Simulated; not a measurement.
Runs of the program on TaW. The structure is orthorhombic, space group Cmmm (No. 65). The conventional cell has a = 3.228 Å, b = 4.614 Å, c = 4.521 Å, α = 90.00°, β = 90.00°, γ = 90.00°. W (site symmetry mmm) is surrounded by 4 Ta at 2.78 Å and 4 W at 2.82 Å. Around Ta (site symmetry mmm) lie 4 W at 2.78 Å and 4 Ta at 2.82 Å. The cell comes from a database or a generator and needn't be the stable form of this composition.

```tsv
task	potentials or basis	spin	cell	k mesh	cutoff (eV)	basis error allowed	pressure (GPa)
band structure	all-electron LAPW, scalar-relativistic	off	as given	10 × 10 × 6	279	0.001 eV/atom	-5.0
band structure	all-electron PAW datasets made for the crystal	off	as given	10 × 10 × 6	460	-	-5.0
band structure	all-electron LAPW, relativistic spinors	SOC, no magnetisation	as given	8 × 8 × 4	280	0.001 eV/atom	-4.7
band structure	all-electron LAPW, non-relativistic	off	as given	10 × 10 × 6	274	0.001 eV/atom	(a)
single point	all-electron LAPW, scalar-relativistic	off	strain_z_fixed_volume = 0	10 × 10 × 6	279	0.001 eV/atom	-5.0
```

Alike in all rows: level PBEsol; smearing fermi-dirac 0.05 eV.

Task: Estimate the missing entries.

Result: (a) 7.2.

Caveats: the k mesh is thin for a metal, which can move the energy by tens of meV per atom (some runs); relativity is left out, which matters for the heavier elements (some runs).

The runs don't all hold the same shells in valence.

Wall times with 2 atoms in the input: PBEsol band structure (3 runs), 2.5 to 3.1 min each; PBEsol single point, 3 min; PBEsol band structure with spin-orbit coupling, 14 min. They ran on one thread of Intel Xeon at 2.5 GHz (Skylake/Cascade Lake). This isn't a like-for-like benchmark. The hosts were shared, and the program was a development build.
